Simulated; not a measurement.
# NaSbTe2: what symmetry allows forces and stress to be

```xyz
4
Lattice="2.2151 1.2789 7.7258 -2.2151 1.2789 7.7258 0.0000 -2.5578 7.7258" Properties=species:S:1:pos:R:3 pbc="T T T"
Na    0.0000    0.0000    0.0000
Sb    0.0000    0.0000   11.5888
Te    0.0000    0.0000    5.5123
Te    0.0000    0.0000   17.6652
```

Computed with an electronic-structure code, DFT PBE, scalar-relativistic, plane waves, PAW.

Cutoff 420 eV; k points 9×9×9 on the computed 4-atom cell (Γ-centred); Gaussian smearing, width 0.05 eV; no spin polarisation.

This distorted cell has space group R-3m, with 12 operations.

Without a calculation: in which directions can each atom feel a force?

A force must be left unchanged by every operation that keeps its atom in place, so it lies in the space that those operations leave fixed. Atoms that the group maps onto each other feel forces of one size.
```csv
atom,site symmetry,operations at the site,equivalent to atom,allowed force (Cartesian)
Na1,-3m,12,1,none
Sb2,-3m,12,2,none
Te3,3m,6,3,"along (0.00, 0.00, 1.00)"
Te4,3m,6,3,"along (0.00, 0.00, 1.00)"
```

That leaves 1 independent force component of 12. A relaxation in this cell that keeps the symmetry moves the atoms in these directions alone.

And the stress tensor?

It must be invariant under the point group, which leaves 2 independent components: yz, xz, xy vanish; xx = yy.

Do the computed values obey this?

Yes. Forces (eV/Å):
```
Na1  0.000  0.000  0.000
Sb2  0.000  0.000  0.000
Te3  0.000  0.000  0.678
Te4  0.000  0.000 -0.678
```

Stress (GPa, compression positive, xx yy zz yz xz xy): 1.04 1.04 1.29 0.00 0.00 0.00. The program imposes the same operations on density, forces and stress, so this confirms the analysis and is no independent test of the calculation.

Cost: the PBE single point behind this (4 atoms in its input) took 21 s (wall time) on one thread (processor not recorded). The program was a development build.
